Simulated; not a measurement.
A relaxed cell of Hf3Te2 is given with its symmetry left out. The cell was found from a structure generator's guess, not taken from experiment.

Method: DFT PBE, scalar-relativistic, plane waves, PAW. Cutoff 420 eV, Γ-centred mesh, Gaussian smearing, no spin polarisation.

```
Hf Te
1.0
     3.53951    0.00000    0.00000
     0.00000    5.65309    0.00000
     0.00000    0.00000    6.53756
Hf Te
3 2
Cartesian
  0.0000 1.4566 0.0000
  0.0000 4.1965 0.0000
  1.7698 2.8265 3.2688
  1.7698 0.0000 4.7800
  1.7698 0.0000 1.7576
```

The zero of energy is the elements' standard structures at the same level; no fitted shifts are applied.

Problem. What space group does it have?

Solution. Pmmm (No. 47). Conventional cell: a = 3.540 Å, b = 5.653 Å, c = 6.538 Å. Hf on a site of symmetry m2m has 1 Hf at 2.74 Å, 4 Te at 2.89 Å, 1 Hf at 2.91 Å, 2 Hf at 3.54 Å and 4 Hf at 3.96 Å; Hf on a site of symmetry mmm has 4 Te at 3.21 Å, 2 Hf at 3.54 Å and 8 Hf at 3.96 Å; Te is surrounded by 4 Hf at 2.89 Å, 1 Te at 3.02 Å, 2 Hf at 3.21 Å and 3 Te at 3.52–3.54 Å.

Problem. What is its formation energy per atom?

Solution. +0.13 eV/atom. It can't be a ground state, since the elements alone are lower.

Problem. Is it a metal?

Solution. Yes, bands cross the Fermi level on the 10×8×6 mesh.

The last run used a 10×8×6 mesh (in the run's order of axes) for its 5-atom cell and Gaussian smearing of 0.10 eV. Spin–orbit coupling, which can matter for Hf and Te, is left out. The reference form of Te is held partly by dispersion forces, which this level lacks. A structure relaxed within its symmetry needn't be a true minimum. Another cell of Hf3Te2 relaxed alike, in I4/mmm (a Materials Project cell), lies 0.74 eV/atom lower, so this cell isn't the stable form at this level.

Wall times with 5 atoms in the input, where recorded: PBE single point, 8.8 s; PBE cell relaxation (4 runs), 41 s to 7 min each. They ran on one thread of Intel Xeon 6975P-C (Granite Rapids). Launch command: `dft run input.yaml --threads 1 --pin off --max-ram 2560MiB --backend cpu --events-out ev --progress --plain --runs-dir out`. Each time covers all that its run computed. The hosts were shared with other jobs. The program was a development build.
